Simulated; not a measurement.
Runs of the program on HfB2. The structure is hexagonal, space group P6/mmm (No. 191). The conventional cell has a = 3.140 Å, b = 3.140 Å, c = 3.480 Å, α = 90.00°, β = 90.00°, γ = 120.00°. Hf (site symmetry 6/mmm) has 12 B at 2.51 Å as nearest neighbours. B (site symmetry -6m2) is surrounded by 3 B at 1.81 Å.

```csv
task,level,cell,cutoff (eV),basis error allowed,gap on the mesh (eV),pressure (GPa),V0 of scaled cells (Å³/atom),B0 (GPa)
equation of state,PBEsol,as given,-,0.001 eV/atom,-,-,9.74,262
equation of state,r2SCAN,as given,-,0.002 eV/atom,-,-,9.88,(b)
equation of state,LDA,as given,-,0.002 eV/atom,-,-,(a),(c)
single point,PBEsol,"atoms moved at random, drawn with an rms of 0.05 Å",305,0.001 eV/atom,none,-3.5,-,-
band structure,r2SCAN,as given,260,0.002 eV/atom,-,-0.6,-,-
single point,PBEsol,as given,287,0.001 eV/atom,none,-4.3,-,-
band structure,PBEsol,as given,260,0.002 eV/atom,-,-4.3,-,-
band structure,LDA,as given,263,0.002 eV/atom,-,-10.1,-,-
```

Alike in all rows: potentials or basis all-electron LAPW, scalar-relativistic; no spin polarisation; k mesh 10 × 10 × 8; smearing fermi-dirac 0.05 eV.

Task: Estimate the missing entries.

Result: (a) 9.52; (b) 258; (c) 275.

Caveats: the cell was scaled at fixed shape and fractional positions, which overstates the stiffness of a crystal with free parameters, most of all of layers and chains (some runs); spin-orbit coupling is left out, which moves the levels of the heavy elements (some runs).

A k mesh can miss the band edges, and the runs leave out spin-orbit coupling on Hf.

A gap of «none» marks a metal or a gap under the smearing width.

Runs at the PBE level aren't shown here.

Wall time of the runs with 3 atoms in the input: LDA band structure, 10 s; PBEsol band structure, 11 s; r2SCAN band structure, 12 s; PBEsol single point (2 runs), 7.9 to 81 s each; LDA equation of state, 51 s; PBEsol equation of state, 51 s; r2SCAN equation of state, 55 s. They ran on 2 threads of Arm Neoverse V1 or Arm Neoverse V2. The times give a sense of scale, and aren't a controlled comparison. The hosts were shared with other jobs. The program was a development build.
